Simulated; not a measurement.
**YB$_{6}$: experiment and calculation**

**The experiment to reproduce.**

From a printed reference work, data compilation, original work of 1961, for a bulk crystal of YB6: lattice constant a 4.101 Å.

How close the calculation comes is told below.

These are results of an electronic-structure code, DFT PBE, scalar-relativistic, plane waves, PAW, not measurements.

Settings: cutoff 420 eV, Γ-centred mesh 10×10×10 on the computed 7-atom cell, Gaussian smearing of 0.10 eV; no spin polarisation.

Relaxed structure, symmetry kept:

```cif
data_structure
_symmetry_space_group_name_H-M 'Pm-3m'
_symmetry_Int_Tables_number 221
_cell_length_a 4.0978
_cell_length_b 4.0978
_cell_length_c 4.0978
_cell_angle_alpha 90.000
_cell_angle_beta 90.000
_cell_angle_gamma 90.000
_cell_volume 68.81
loop_
_atom_site_label
_atom_site_type_symbol
_atom_site_symmetry_multiplicity
_atom_site_Wyckoff_symbol
_atom_site_fract_x
_atom_site_fract_y
_atom_site_fract_z
_atom_site_occupancy
Y1 Y 1 a 0.00000 0.00000 0.00000 1
B1 B 6 f 0.19891 0.50000 0.50000 1
```

* Space group: Pm-3m (No. 221)
* Volume per atom: 66.3 bohr³
* Formation energy from the elements' standard states (uncorrected): -0.404 eV/atom
* Kohn–Sham band gap: none (metal)
* Density of states at the Fermi level: 0.83 states/eV per cell
* Löwdin character within 0.5 eV of the Fermi level: Y 4d 50 %, B 2p 44 %
* Bader charges (e): Y (1 in the cell) 1.86, B (6 in the cell) -0.31

A measured lattice constant a of YB6 is 4.101 Å (a printed reference work, data compilation, original work of 1961); the calculated 4.098 Å misses it by -0.1 %. The calculation is for 0 K without zero-point motion.

Cost: 1 run of about 1.1 core-minutes, on Arm Neoverse V1 (shared hosts).